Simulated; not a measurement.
# Ti2Co: how settings move the results

The task here is to estimate one member of a computed series from the others.

Computed with an electronic-structure code (DFT PBEsol, scalar-relativistic, plane waves, PAW for the base; runs at other levels say so in their headings and inputs, unless a step's input says otherwise).

1 further run of the same task is left out (set aside as unsound or not needed). Runs told in other sessions of the task aren't counted.

## The system as given

Symmetry: Fd-3m, No. 227, cubic system. The conventional cell has a = 6.730 Å, b = 6.730 Å, c = 6.730 Å, α = 90.00°, β = 90.00°, γ = 90.00°. Ti (site symmetry -3m) has 6 Ti at 2.38 Å and 6 Co at 2.79 Å in its first shell of neighbours. Co (site symmetry -43m) is surrounded by 12 Ti at 2.79 Å and 4 Co at 2.91 Å.

Coordinates:

```cif
data_structure
_symmetry_space_group_name_H-M 'Fd-3m:1'
_symmetry_Int_Tables_number 227
_cell_length_a 6.7300
_cell_length_b 6.7300
_cell_length_c 6.7300
_cell_angle_alpha 90.000
_cell_angle_beta 90.000
_cell_angle_gamma 90.000
_cell_volume 304.82
loop_
_atom_site_label
_atom_site_type_symbol
_atom_site_symmetry_multiplicity
_atom_site_Wyckoff_symbol
_atom_site_fract_x
_atom_site_fract_y
_atom_site_fract_z
_atom_site_occupancy
Ti1 Ti 16 d 0.12500 0.62500 0.12500 1
Co1 Co 8 a 0.50000 0.00000 0.50000 1
```

Source of the structure: the Crystallography Open Database. It is taken as it stands there.

## The base input

Contents of input.yaml:

```yaml
crystal:
  lattice:
    - [0.0, 3.365, 3.365]
    - [3.365, 0.0, 3.365]
    - [3.365, 3.365, 0.0]
  atoms:
    - { symbol: Ti, position: [0.125, 0.125, 0.125] }
    - { symbol: Ti, position: [0.625, 0.125, 0.125] }
    - { symbol: Ti, position: [0.125, 0.125, 0.625] }
    - { symbol: Ti, position: [0.125, 0.625, 0.125] }
    - { symbol: Co, position: [0.5, 0.5, 0.5], spin: 0.65 }
    - { symbol: Co, position: [0.75, 0.75, 0.75], spin: 0.65 }
basis:
  ecutwfc: 420
kpoints:
  mp_grid: { grid: [10, 10, 10] }
hamiltonian:
  xc: pbesol
scf:
  occupations: { method: gaussian, width: 0.1 }
output:
  forces: true
  stress: true
  eigenvalues: true
  populations: true
  write_density: true
  write_potential: true
  elf: true
  volumetric_format: npy
magnetization:
  spin_polarized: true
```

Its results, from an earlier run: -3346.4308 eV/atom at zero smearing, pressure 15.99 GPa, largest force 0.000 eV/Å, no gap on the mesh, site moments Co +0.54 (×2) μB, in 15 SCF cycles and 56 s.

The first run:

Contents of input.yaml:

```yaml
crystal:
  lattice:
    - [0.0, 3.365, 3.365]
    - [3.365, 0.0, 3.365]
    - [3.365, 3.365, 0.0]
  atoms:
    - { symbol: Ti, position: [0.125, 0.125, 0.125] }
    - { symbol: Ti, position: [0.625, 0.125, 0.125] }
    - { symbol: Ti, position: [0.125, 0.125, 0.625] }
    - { symbol: Ti, position: [0.125, 0.625, 0.125] }
    - { symbol: Co, position: [0.5, 0.5, 0.5], spin: 0.59 }
    - { symbol: Co, position: [0.75, 0.75, 0.75], spin: 0.59 }
basis:
  ecutwfc: 420
kpoints:
  mp_grid: { grid: [10, 10, 10] }
hamiltonian:
  xc: lda
scf:
  occupations: { method: gaussian, width: 0.1 }
output:
  forces: true
  stress: true
  eigenvalues: true
  populations: true
magnetization:
  spin_polarized: true
relax:
  adjacent_minimum: "off"
  f_tol: 0.01
  max_steps: 60
  cell: { stress_tol: 0.05 }
```

On the command line:

```sh
$ dft run input.yaml --threads 1 --pin off --max-ram 2560MiB --backend cpu --events-out ev --progress --plain --runs-dir out
```

Steps of the session up to this table: Relaxation, functional: LDA; Relaxing with functional PBEsol; Relaxing with functional PBE; Relaxation, functional: r2SCAN.

One table of the session follows, with a row left open; its other results are not shown here.

It belongs to the step «What the functional of a full relaxation changes». 

```
functional  a (Å)  volume (Å³/atom)
       LDA  6.866             13.49
    PBEsol  6.979             14.16
       PBE  7.111             14.99
    r2SCAN      ?                 ?
```

Q: Estimate the row for r2SCAN from the others.

As computed: a (Å): 7.129; volume (Å³/atom): 15.10. In the column «a (Å)» it is the highest.

Limits of these values: Other magnetic orders or occupations could lie lower; they were not searched in full.

Wall times with 6 atoms in the input, where recorded: PBEsol single point, 57 s; LDA cell relaxation, 5.1 min; PBEsol cell relaxation, 6 min; PBE cell relaxation, 6.6 min; r2SCAN cell relaxation, 9.2 min. They ran on one thread of Arm Neoverse V1. Each time covers all that its run computed. The hosts were shared, and the program was a development build.
